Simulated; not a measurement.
**A vibration from a frozen displacement in CaF₂**

Computed with DFT PBE, scalar-relativistic, plane waves, PAW. The runs took a 420 eV cutoff, a Γ-centred 6×6×8 mesh and Gaussian smearing (0.05 eV). No spin polarisation. Energies are free energies at this smearing, counted from the undisturbed cell; pressure is positive in compression.

Zero of the scan (relaxed at this level; this form isn't the usual structure):

```
Ca F
1.0
     3.74710    0.00000    0.00000
     0.00000    3.74710    0.00000
     0.00000    0.00000    3.01960
Ca F
1 2
Direct
  0.00000 0.00000 0.50000
  0.00000 0.50000 0.00000
  0.50000 0.00000 0.00000
```

Every Ca atom is moved by x along the Cartesian unit vector (0.000, 0.000, 1.000); the cell and all other atoms stay fixed. The cell's volume is 42.40 Å³; the moved atoms weigh 40.078 u together and the others 37.997 u. Some rows repeat others by symmetry and weren't run.

```csv
x (Å),ΔE (meV/cell),total force on the moved atoms along the move (eV/Å),pressure (GPa)
-0.2000,58.81,0.6134,1.5684
-0.1750,44.57,0.5265,1.1998
-0.1500,32.45,0.4436,0.8804
-0.1250,22.36,0.3641,0.6102
-0.1000,14.21,0.2876,0.3892
-0.0750,7.95,0.2135,0.2173
-0.0500,3.52,0.1413,0.0946
-0.0250,0.88,0.0703,0.0210
0.0000,0.00,0.0000,-0.0036
0.0250,0.88,-0.0703,0.0210
0.0500,3.52,-0.1413,0.0946
0.0750,7.95,-0.2135,0.2173
0.1000,14.21,-0.2876,0.3892
0.1250,22.36,-0.3641,0.6102
0.1500,32.45,-0.4436,0.8804
0.1750,44.57,-0.5265,1.1998
0.2000,58.81,-0.6134,1.5684
```

Problem. What frequency belongs to this motion?

Solution. The force constant is k = −dF/dx = 2.812 eV/Å², from the parabola through x = -0.0250, 0 and 0.0250. In every cell the moved atoms swing against the rest, so the mass is μ = m₁m₂/(m₁ + m₂) = 19.505 u, and ν̃ = 521.5 cm⁻¹ × √(|k|/μ) = 198 cm⁻¹. To first order in x, and within 1 %, the force on every atom lies along the move and, within each of the two groups, in proportion to the atom's mass, so this is itself a mode at the zone centre of this cell, taken without macroscopic field (the transverse frequency in a polar insulator).

Problem. How far does the harmonic law reach?

Solution. At x = -0.200 Å, kx²/2 = 56.24 meV against the computed 58.81 meV (+4.6 %): the well is still close to harmonic there.

Problem. The pressure changes with x². What does that say about the frequency under compression?

Solution. With E = k(V)x²/2, k ∝ V^(−2γ) and x scaling with the cell as V^(1/3), P − P0 = −∂E/∂V = (2γ − 2/3) ΔE/V. At x = 0.0500 Å, V(P − P0) = 42.40 × 0.09816 / 160.2 eV = 25.98 meV and ΔE = 3.52 meV, so γ = 1/3 + V(P − P0)/(2ΔE) = 4.02. This is the Grüneisen parameter of the motion under uniform scaling of the cell: shrinking the cell evenly by 1 % in volume raises the frequency by about 4.02 %.

Cost: 9 runs of about 1.2 core-minutes in all, on AMD EPYC 7571 (shared hosts).